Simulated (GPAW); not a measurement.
# Hf (P6/mmm) in GPAW: further runs

The runs below take Hf through relaxation of cell and atoms, with PBEsol.

Everything below comes from runs of GPAW 26.7.0. Logs are shortened: lines on timing, memory, paths and dates and some standing lists are left out, and cuts for length are marked. The log counts tension as positive stress, the text compression.

## Step 1: The crystal as given

The structure is hexagonal, space group P6/mmm (No. 191). Conventional cell: a = 4.962 Å, b = 4.962 Å, c = 3.086 Å, α = 90.00°, β = 90.00°, γ = 120.00°. Hf (site symmetry 6/mmm) is surrounded by 14 Hf at 3.09 to 3.25 Å. Around Hf (site symmetry -6m2) lie 11 Hf at 2.87 to 3.25 Å.

This isn't the form of Hf at room conditions, which is hcp.

## Step 2: Relaxation of cell and atoms, PBEsol, target pressure 5 GPa, at which the enthalpy is minimised

The input, run.py:

```python
from ase import Atoms
from ase.filters import FrechetCellFilter
from ase.io import write
from ase.optimize import BFGS
from ase.units import GPa
from gpaw import GPAW, PW, setup_paths

setup_paths.insert(0, '.')

atoms = Atoms(['Hf', 'Hf', 'Hf'],
              cell=[[4.962329544, 0.0, 0.0],
                    [-2.481164772, 4.297503447, 0.0],
                    [0.0, 0.0, 3.08623225]],
              scaled_positions=[[0.0, 0.0, 0.0],
                                [0.3333333333, 0.6666666667, 0.5],
                                [0.6666666667, 0.3333333333, 0.5]],
              pbc=True)

calc = GPAW(mode=PW(600),
            xc='PBEsol',
            kpts={'size': (5, 5, 6), 'gamma': True},
            occupations={'name': 'fermi-dirac', 'width': 0.05},
            nbands=34,
            convergence={'density': 1e-05, 'forces': 0.0001},
            maxiter=150,
            txt='gpaw.txt')
atoms.calc = calc
opt = BFGS(FrechetCellFilter(atoms, scalar_pressure=5 * GPa), trajectory='relax.traj', logfile='-')
done = opt.run(fmax=0.02, steps=60)
calc.write('gs.gpw')
write('result.traj', atoms)
print('Converged:', done)
print('Cell:', atoms.cell.cellpar().round(4))
print('Volume:', round(atoms.get_volume(), 4))
print(atoms.get_scaled_positions().round(5))
```

Potentials or basis: PAW data sets generated in the run's folder for this functional, pw.

Started as:

```sh
> gpaw-setup -f PBEsol Hf
> OMP_NUM_THREADS=1 python run.py
```

gpaw.txt:

```text
__  _  _
 | _ |_)|_||  |
 |__||  | ||/\| - 26.7.0

Input parameters:
  mode=PW(ecut=600.0),
  convergence={'density': 1e-05, 'forces': 0.0001},
  kpts=MonkhorstPack(size=(5, 5, 6), gamma=True),
  maxiter=150,
  nbands=34,
  occupations=Occupations(name='fermi-dirac', width=0.05),
  xc=XC(name='PBEsol')

Diagonalizing LCAO Hamiltonian
Converting LCAO to pw mode

         Hf
              Hf

       Hf

Atoms  # Å, Bohr magnetons
|   | symbol |         x |        y |        z |    initial magnetic moments |
|---|--------|-----------|----------|----------|-----------------------------|
| 0 |     Hf |  0.000000 | 0.000000 | 0.000000 | ( 0.0000,  0.0000,  0.0000) |
| 1 |     Hf | -0.000000 | 2.865002 | 1.543116 | ( 0.0000,  0.0000,  0.0000) |
| 2 |     Hf |  2.481165 | 1.432501 | 1.543116 | ( 0.0000,  0.0000,  0.0000) |

Unit cell  # Å
| periodic |         x |        y |        z |  lengths |     angles |
|----------|-----------|----------|----------|----------|------------|
|      yes |  4.962330 | 0.000000 | 0.000000 | 4.962330 |  90.000000 |
|      yes | -2.481165 | 4.297503 | 0.000000 | 4.962330 |  90.000000 |
|      yes |  0.000000 | 0.000000 | 3.086232 | 3.086232 | 120.000000 |

Number of symmetries: 24
Symmetry operations  # r_c * U_cc + t_c -> r_c
|    | kind |            matrix            |
|----|------|------------------------------|
|  0 |  σ   |  1, 1, 0,  0,-1, 0,  0, 0, 1 |
|  1 |  C2  |  1, 1, 0,  0,-1, 0,  0, 0,-1 |
|  2 |  C6  |  1, 1, 0, -1, 0, 0,  0, 0, 1 |
|  3 |  S6  |  1, 1, 0, -1, 0, 0,  0, 0,-1 |
|  4 |  E   |  1, 0, 0,  0, 1, 0,  0, 0, 1 |
|  5 |  σ   |  1, 0, 0,  0, 1, 0,  0, 0,-1 |
|  6 |  σ   |  1, 0, 0, -1,-1, 0,  0, 0, 1 |
|  7 |  C2  |  1, 0, 0, -1,-1, 0,  0, 0,-1 |
|  8 |  σ   |  0, 1, 0,  1, 0, 0,  0, 0, 1 |
[... 182 lines left out ...]
No gap
No difference between direct/indirect transitions

Stress tensor  # eV/Ang^3
|        x |        y |        z |
|----------|----------|----------|
| 0.015262 | 0.000000 | 0.000000 |
| 0.000000 | 0.015262 | 0.000000 |
| 0.000000 | 0.000000 | 0.014564 |

Forces  # eV/Ang
|        x |        y |       z |
|----------|----------|---------|
| -0.00000 | -0.00000 | 0.00000 |  # Hf   0
| -0.00000 | -0.00000 | 0.00000 |  # Hf   1
|  0.00000 |  0.00000 | 0.00000 |  # Hf   2
[... 6 lines left out ...]
       Hf

Atoms  # Å, Bohr magnetons
|   | symbol |         x |         y |        z |    initial magnetic moments |
|---|--------|-----------|-----------|----------|-----------------------------|
| 0 |     Hf | -0.000000 | -0.000000 | 0.000000 | ( 0.0000,  0.0000,  0.0000) |
| 1 |     Hf | -0.000000 |  2.851127 | 1.535755 | ( 0.0000,  0.0000,  0.0000) |
| 2 |     Hf |  2.469149 |  1.425564 | 1.535755 | ( 0.0000,  0.0000,  0.0000) |

Unit cell  # Å
| periodic |         x |         y |        z |  lengths |     angles |
|----------|-----------|-----------|----------|----------|------------|
|      yes |  4.938298 | -0.000000 | 0.000000 | 4.938298 |  90.000000 |
|      yes | -2.469149 |  4.276691 | 0.000000 | 4.938298 |  90.000000 |
|      yes |  0.000000 |  0.000000 | 3.071510 | 3.071510 | 120.000000 |

Number of symmetries: 24
Symmetry operations  # r_c * U_cc + t_c -> r_c
|    | kind |            matrix            |
|----|------|------------------------------|
|  0 |  σ   |  1, 1, 0,  0,-1, 0,  0, 0, 1 |
|  1 |  C2  |  1, 1, 0,  0,-1, 0,  0, 0,-1 |
|  2 |  C6  |  1, 1, 0, -1, 0, 0,  0, 0, 1 |
|  3 |  S6  |  1, 1, 0, -1, 0, 0,  0, 0,-1 |
|  4 |  E   |  1, 0, 0,  0, 1, 0,  0, 0, 1 |
|  5 |  σ   |  1, 0, 0,  0, 1, 0,  0, 0,-1 |
|  6 |  σ   |  1, 0, 0, -1,-1, 0,  0, 0, 1 |
|  7 |  C2  |  1, 0, 0, -1,-1, 0,  0, 0,-1 |
|  8 |  σ   |  0, 1, 0,  1, 0, 0,  0, 0, 1 |
[... 181 lines left out ...]
No gap
No difference between direct/indirect transitions

Stress tensor  # eV/Ang^3
|         x |         y |        z |
|-----------|-----------|----------|
|  0.005508 | -0.000000 | 0.000000 |
| -0.000000 |  0.005508 | 0.000000 |
|  0.000000 |  0.000000 | 0.004352 |

Forces  # eV/Ang
|        x |       y |       z |
|----------|---------|---------|
|  0.00000 | 0.00000 | 0.00000 |  # Hf   0
|  0.00000 | 0.00000 | 0.00000 |  # Hf   1
| -0.00000 | 0.00000 | 0.00000 |  # Hf   2

Interpolating wave functions to new cell
[... 6 lines left out ...]
Atoms  # Å, Bohr magnetons
|   | symbol |         x |        y |         z |    initial magnetic moments |
|---|--------|-----------|----------|-----------|-----------------------------|
| 0 |     Hf | -0.000000 | 0.000000 | -0.000000 | ( 0.0000,  0.0000,  0.0000) |
| 1 |     Hf | -0.000000 | 2.803720 |  1.511017 | ( 0.0000,  0.0000,  0.0000) |
| 2 |     Hf |  2.428093 | 1.401860 |  1.511017 | ( 0.0000,  0.0000,  0.0000) |

Unit cell  # Å
| periodic |         x |         y |        z |  lengths |     angles |
|----------|-----------|-----------|----------|----------|------------|
|      yes |  4.856186 |  0.000000 | 0.000000 | 4.856186 |  90.000000 |
|      yes | -2.428093 |  4.205580 | 0.000000 | 4.856186 |  90.000000 |
|      yes |  0.000000 | -0.000000 | 3.022034 | 3.022034 | 120.000000 |

Number of symmetries: 24
Symmetry operations  # r_c * U_cc + t_c -> r_c
|    | kind |            matrix            |
|----|------|------------------------------|
|  0 |  σ   |  1, 1, 0,  0,-1, 0,  0, 0, 1 |
|  1 |  C2  |  1, 1, 0,  0,-1, 0,  0, 0,-1 |
|  2 |  C6  |  1, 1, 0, -1, 0, 0,  0, 0, 1 |
|  3 |  S6  |  1, 1, 0, -1, 0, 0,  0, 0,-1 |
|  4 |  E   |  1, 0, 0,  0, 1, 0,  0, 0, 1 |
|  5 |  σ   |  1, 0, 0,  0, 1, 0,  0, 0,-1 |
|  6 |  σ   |  1, 0, 0, -1,-1, 0,  0, 0, 1 |
|  7 |  C2  |  1, 0, 0, -1,-1, 0,  0, 0,-1 |
|  8 |  σ   |  0, 1, 0,  1, 0, 0,  0, 0, 1 |
[... 205 lines left out ...]
Atoms  # Å, Bohr magnetons
|   | symbol |         x |        y |         z |    initial magnetic moments |
|---|--------|-----------|----------|-----------|-----------------------------|
| 0 |     Hf |  0.000000 | 0.000000 | -0.000000 | ( 0.0000,  0.0000,  0.0000) |
| 1 |     Hf | -0.000000 | 2.805760 |  1.512386 | ( 0.0000,  0.0000,  0.0000) |
| 2 |     Hf |  2.429860 | 1.402880 |  1.512386 | ( 0.0000,  0.0000,  0.0000) |

Unit cell  # Å
| periodic |         x |         y |         z |  lengths |     angles |
|----------|-----------|-----------|-----------|----------|------------|
|      yes |  4.859719 | -0.000000 |  0.000000 | 4.859719 |  90.000000 |
|      yes | -2.429860 |  4.208640 | -0.000000 | 4.859719 |  90.000000 |
|      yes |  0.000000 | -0.000000 |  3.024772 | 3.024772 | 120.000000 |

Number of symmetries: 24
Symmetry operations  # r_c * U_cc + t_c -> r_c
|    | kind |            matrix            |
|----|------|------------------------------|
|  0 |  σ   |  1, 1, 0,  0,-1, 0,  0, 0, 1 |
|  1 |  C2  |  1, 1, 0,  0,-1, 0,  0, 0,-1 |
|  2 |  C6  |  1, 1, 0, -1, 0, 0,  0, 0, 1 |
|  3 |  S6  |  1, 1, 0, -1, 0, 0,  0, 0,-1 |
|  4 |  E   |  1, 0, 0,  0, 1, 0,  0, 0, 1 |
|  5 |  σ   |  1, 0, 0,  0, 1, 0,  0, 0,-1 |
|  6 |  σ   |  1, 0, 0, -1,-1, 0,  0, 0, 1 |
|  7 |  C2  |  1, 0, 0, -1,-1, 0,  0, 0,-1 |
|  8 |  σ   |  0, 1, 0,  1, 0, 0,  0, 0, 1 |
[... 125 lines left out ...]
SCF iterations
|iter     | |      energy | eigst |  dens |force |
|---------|-|-------------|-------|-------|------|
|iter:   1| |  -24.099519 | -3.16 |       |      |
|iter:   2| |  -24.099458 | -5.64 | -2.96 |      |
|iter:   3| |  -24.099220c| -4.69 | -2.99 |      |
|iter:   4| |  -24.099203c| -5.62 | -3.59 |      |
|iter:   5| |  -24.099198c| -6.17 | -3.34 |      |
|iter:   6| |  -24.099202c| -7.67c| -4.18 |      |
|iter:   7| |  -24.099203c| -8.30c| -4.66 |      |
|iter:   8| |  -24.099203c| -9.87c| -5.69c|      |
|iter:   9| |  -24.099203c|-10.50c| -6.19c|-16.33c|

Converged in 9 steps
Energy contributions relative to reference atoms: (reference = -1229287.125952)

Energy contributions:
  Kinetic:          30.915348
  Coulomb:         -26.619594
  Zero:             -1.501753
  External:          0.000000
  Xc:              -26.886452
  Entropy:          -0.013504
  Spinorbit:         0.000000
  ----------------------------
  Free energy:     -24.105955
  Extrapolated:    -24.099203
[... 52 lines left out ...]
Atoms  # Å, Bohr magnetons
|   | symbol |         x |        y |         z |    initial magnetic moments |
|---|--------|-----------|----------|-----------|-----------------------------|
| 0 |     Hf |  0.000000 | 0.000000 | -0.000000 | ( 0.0000,  0.0000,  0.0000) |
| 1 |     Hf | -0.000000 | 2.805599 |  1.512586 | ( 0.0000,  0.0000,  0.0000) |
| 2 |     Hf |  2.429720 | 1.402799 |  1.512586 | ( 0.0000,  0.0000,  0.0000) |

Unit cell  # Å
| periodic |         x |         y |         z |  lengths |     angles |
|----------|-----------|-----------|-----------|----------|------------|
|      yes |  4.859440 | -0.000000 | -0.000000 | 4.859440 |  90.000000 |
|      yes | -2.429720 |  4.208398 | -0.000000 | 4.859440 |  90.000000 |
|      yes |  0.000000 | -0.000000 |  3.025173 | 3.025173 | 120.000000 |

Number of symmetries: 24
Symmetry operations  # r_c * U_cc + t_c -> r_c
|    | kind |            matrix            |
|----|------|------------------------------|
|  0 |  σ   |  1, 1, 0,  0,-1, 0,  0, 0, 1 |
|  1 |  C2  |  1, 1, 0,  0,-1, 0,  0, 0,-1 |
|  2 |  C6  |  1, 1, 0, -1, 0, 0,  0, 0, 1 |
|  3 |  S6  |  1, 1, 0, -1, 0, 0,  0, 0,-1 |
|  4 |  E   |  1, 0, 0,  0, 1, 0,  0, 0, 1 |
|  5 |  σ   |  1, 0, 0,  0, 1, 0,  0, 0,-1 |
|  6 |  σ   |  1, 0, 0, -1,-1, 0,  0, 0, 1 |
|  7 |  C2  |  1, 0, 0, -1,-1, 0,  0, 0,-1 |
|  8 |  σ   |  0, 1, 0,  1, 0, 0,  0, 0, 1 |
[... 125 lines left out ...]
SCF iterations
|iter     | |      energy | eigst |  dens |force |
|---------|-|-------------|-------|-------|------|
|iter:   1| |  -24.099252 | -4.94 |       |      |
|iter:   2| |  -24.099251 | -7.76c| -3.96 |      |
|iter:   3| |  -24.099253c| -7.56c| -4.01 |      |
|iter:   4| |  -24.099249c| -7.86c| -4.34 |      |
|iter:   5| |  -24.099250c| -8.35c| -4.84 |      |
|iter:   6| |  -24.099250c| -9.07c| -5.56c|      |
|iter:   7| |  -24.099250c|-10.10c| -6.11c|-16.48c|

Converged in 7 steps
Energy contributions relative to reference atoms: (reference = -1229287.125952)

Energy contributions:
  Kinetic:          30.909939
  Coulomb:         -26.614780
  Zero:             -1.501783
  External:          0.000000
  Xc:              -26.885873
  Entropy:          -0.013505
  Spinorbit:         0.000000
  ----------------------------
  Free energy:     -24.106002
  Extrapolated:    -24.099250
[... 38 lines left out ...]
Forces  # eV/Ang
|        x |        y |       z |
|----------|----------|---------|
|  0.00000 | -0.00000 | 0.00000 |  # Hf   0
|  0.00000 |  0.00000 | 0.00000 |  # Hf   1
| -0.00000 |  0.00000 | 0.00000 |  # Hf   2

# Writing to gs.gpw (mode='')
```

It took 89 s on 1 thread of Intel Xeon Platinum 8488C (Sapphire Rapids), shared host; peak memory 0.27 GiB.

Results:

| Quantity | Value |
| --- | --- |
| Free energy | -24.1060 eV |
| Relaxed volume | 20.62 Å³/atom |
| Relaxed cell | a = 4.859 Å, b = 4.859 Å, c = 3.025 Å, α = 90.00°, β = 90.00°, γ = 120.00° |
| Space group after relaxing (to 0.05 Å) | P6/mmm (No. 191) |
| Energy change on relaxing (the enthalpy is what falls) | +8.9 meV/atom |
| Ionic steps | 5 |
| Pressure after relaxing | 5.0 GPa |
| Band gap on the k mesh | none (metal or under the smearing width) |

The path:
```
step  energy change (eV)  largest force (eV/Å)  pressure (GPa)  volume (Å³)
   1              0.0000                0.0000           -2.41        65.82
   2             -0.0098                0.0000           -0.82        64.87
   3              0.0313                0.0000            5.31        61.72
   4              0.0267                0.0000            4.99        61.87
   5              0.0266                0.0000            4.99        61.87
```

Final structure:
```
CELL_PARAMETERS angstrom
4.85944 0.00000 0.00000
-2.42972 4.20840 0.00000
0.00000 0.00000 3.02517
ATOMIC_POSITIONS crystal
Hf 0.00000 0.00000 0.00000
Hf 0.33333 0.66667 0.50000
Hf 0.66667 0.33333 0.50000
```

Levels at points of the mesh, in eV from the Fermi level:
```
           k point  band 15  band 16  band 17  band 18  band 19  band 20  band 21  band 22
(0.00, 0.00, 0.00)    -0.62    -0.62    -0.60    -0.58    -0.58     1.15     2.23     2.23
(0.00, 0.00, 0.50)    -2.80    -2.14    -2.08    -2.08     1.44     1.44     2.17     2.17
```

Caveat: the real-space grid changes only in steps as the cell moves. The run has no spin-orbit coupling, so splittings on Hf are missing.

## Step 3: Relaxation of cell and atoms, PBEsol, target pressure 10 GPa, at which the enthalpy is minimised

run.py: that of step 2 with these lines changed.

```diff
@@ -27,3 +27,3 @@
 atoms.calc = calc
-opt = BFGS(FrechetCellFilter(atoms, scalar_pressure=5 * GPa), trajectory='relax.traj', logfile='-')
+opt = BFGS(FrechetCellFilter(atoms, scalar_pressure=10 * GPa), trajectory='relax.traj', logfile='-')
 done = opt.run(fmax=0.02, steps=60)
```

Potentials or basis: PAW data sets generated in the run's folder for this functional, pw.

Started as:

```sh
> gpaw-setup -f PBEsol Hf
> OMP_NUM_THREADS=1 python run.py
```

Run time: 1.8 min. Hardware: 1 thread of Intel Xeon Platinum 8488C (Sapphire Rapids), shared host; peak memory 0.27 GiB.

Results (log left out):

```yaml
Free_energy: -24.0059 eV
Relaxed_volume: 19.90 Å³/atom
Relaxed_cell: a = 4.801 Å, b = 4.801 Å, c = 2.992 Å, α = 90.00°, β = 90.00°, γ = 120.00°
Space_group_after_relaxing_to_0.05_Å: P6/mmm (No. 191)
Energy_change_on_relaxing_the_enthalpy_is_what_falls: +42.1 meV/atom
Ionic_steps: 6
Pressure_after_relaxing: 10.0 GPa
Band_gap_on_the_k_mesh: none (metal or under the smearing width)
```

Stress tensor (GPa, compression positive):
```
10.02  0.00  0.00
 0.00 10.02  0.00
 0.00  0.00 10.11
```

Step by step:
| step | energy change (eV) | largest force (eV/Å) | pressure (GPa) | volume (Å³) |
| --- | --- | --- | --- | --- |
| 1 | 0.0000 | 0.0000 | -2.41 | 65.82 |
| 2 | -0.0109 | 0.0000 | 0.30 | 64.24 |
| 3 | 0.1464 | 0.0000 | 10.84 | 59.40 |
| 4 | 0.1240 | 0.0000 | 9.95 | 59.75 |
| 5 | 0.1250 | 0.0000 | 9.99 | 59.73 |
| 6 | 0.1264 | 0.0000 | 10.05 | 59.71 |

Final structure:
```
CELL_PARAMETERS angstrom
4.80054 0.00000 0.00000
-2.40027 4.15739 0.00000
0.00000 0.00000 2.99189
ATOMIC_POSITIONS crystal
Hf 0.00000 0.00000 0.00000
Hf 0.33333 0.66667 0.50000
Hf 0.66667 0.33333 0.50000
```

Levels at points of the mesh, in eV from the Fermi level:
| k point | band 14 | band 15 | band 16 | band 17 | band 18 | band 19 | band 20 | band 21 | band 22 | band 23 |
| --- | --- | --- | --- | --- | --- | --- | --- | --- | --- | --- |
| (0.00, 0.00, 0.00) | -2.87 | -0.60 | -0.60 | -0.59 | -0.56 | -0.56 | 1.18 | 2.28 | 2.28 | 3.05 |
| (0.00, 0.00, 0.50) | -2.96 | -2.96 | -2.18 | -2.18 | -2.10 | 1.48 | 1.48 | 2.27 | 2.27 | 5.78 |

Caveat: the real-space grid changes only in steps as the cell moves. The run has no spin-orbit coupling, so splittings on Hf are missing.

(Part 1 of 2 ends here.)
